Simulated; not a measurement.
LiNbO$_{3}$ (space group R3c) relaxed with several functionals (plane waves to 420 eV, scalar-relativistic PAW, no spin-orbit coupling, symmetry kept). The database cell has 10.63 Å³/atom; its temperature or method isn't stated, so the comparison with it is no error of the functional. No moments.

```tsv
functional	conventional cell	V (Å³/atom)	against the database cell (%)	gap on mesh (eV)	largest moment (μB)
PBE	a = 5.190 Å, b = 5.190 Å, c = 14.014 Å, α = 90.00°, β = 90.00°, γ = 120.00°	10.90	2.5	3.57	0.00
LDA	a = 5.068 Å, b = 5.068 Å, c = 13.687 Å, α = 90.00°, β = 90.00°, γ = 120.00°	10.15	-4.5	3.51	0.00
PBE+D3(BJ)	a = 5.131 Å, b = 5.131 Å, c = 13.889 Å, α = 90.00°, β = 90.00°, γ = 120.00°	10.56	-0.7	3.59	0.00
```

Cost: 3 runs of about 3.6 core-minutes in all, on Intel Xeon 6975P-C (Granite Rapids) (shared hosts).